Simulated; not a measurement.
Relaxed sheet of ZrS₃, cell area A = 18.416 Å²:

```
CELL_PARAMETERS angstrom
3.61038 0.00000 0.00000
0.00000 5.10083 0.00000
0.00000 0.00000 37.86288
ATOMIC_POSITIONS crystal
S 0.25000 0.63265 0.42206
S 0.25000 0.22357 0.42211
Zr 0.75000 0.42833 0.46352
S 0.75000 0.92834 0.48702
S 0.25000 0.42841 0.51298
Zr 0.25000 0.92842 0.53648
S 0.75000 0.13318 0.57789
S 0.75000 0.72410 0.57794
```

Theory: DFT PBE+D3(BJ), scalar-relativistic, plane waves, PAW. Settings: cutoff 420 eV, Γ-centred mesh 8×6×1 on the computed 8-atom cell, Gaussian smearing of 0.02 eV; no spin polarisation. The sheet is isolated along c (Coulomb cut-off).

Under biaxial strain, atoms relaxed, stress positive in compression; ΔE is the free energy at this smearing, of which the stress is the derivative:

```
strain (%)  σxx (N/m)  σyy (N/m)  ΔE (meV/cell) thickness (Å)
        -2      3.106      2.577          62.46          5.992
        +2     -2.725     -1.968          56.30          5.813
```

Question: Which in-plane elastic constants follow from the stresses?

Answer: With εxx = εyy = ε the tension along x is (C11 + C12)ε. The central difference gives C11 + C12 = (3.106 − (-2.725))/0.04 = 145.8 N/m and C22 + C12 = 113.6 N/m. The layer modulus for a change of area, (C11 + C22 + 2C12)/4, is 64.8 N/m.

Question: Do the energies agree?

Answer: The second difference [ΔE(−ε) + ΔE(+ε)]/(A·ε²) = (62.46 + 56.30) meV/(18.416 Å² × 0.0004) × 16.02 N/m per eV/Å² = 258.3 N/m should equal C11 + C22 + 2C12 = 259.4 N/m; they differ by 0.4 %, so the two routes agree. The stress in compression and in tension differ in size because of the third-order constants.

Question: The unstrained thickness between the outer atoms is 5.902 Å. How does it respond?

Answer: d ln t/dε = (5.813 − 5.992)/(5.902 × 0.04) = -0.76: the sheet thins as it is stretched, as its bonds turn towards the plane.

Question: The gap on the k mesh is 0.792 eV at −2 %, 1.080 eV unstrained and 1.284 eV at +2 %. What is its slope?

Answer: On the stretched side 102 meV a percent, on the compressed side 144 meV a percent.

The sheet is stiffer along x than along y: C12 enters both sums equally, so 145.8 against 113.6 N/m means C11 exceeds C22. Along x run the chains of face-sharing ZrS₆ prisms, where strain probably stretches the strong Zr–S bonds in part, besides turning them. Across them the short S–S pairs are stiff too, but the links between chains can probably yield by bending and rotation. Equal biaxial strain leaves C12 itself undetermined, and with it the Young's moduli and Poisson's ratios.

The gap opens under tension, the reverse of what a weakening Zr d–S p bonding–antibonding splitting alone would give. This suggests that band width decides: stretching reduces the overlap among S p states and among Zr d states, so the filled S p band and the empty Zr d band narrow and their edges draw apart. The steeper slope in compression may reflect nonlinear overlap or a change of band-edge state. The absolute gap lies well below the known optical gap of ZrS₃, as expected from a semilocal functional.

Wall times with 8 atoms in the input, where recorded: PBE+D3(BJ) relaxation (5 runs), 59 to 90 s each; PBE+D3(BJ) cell relaxation (2 runs), 87 s to 1.7 min each. They ran on 2 threads of Arm Neoverse V2 or Intel Xeon 6975P-C (Granite Rapids). Launch command: `dft run input.yaml --threads 2 --pin off --max-ram 5120MiB --backend cpu --events-out ev --progress --plain --runs-dir out`. Each time covers all that its run computed. The hosts were shared with other jobs. The program was a development build.
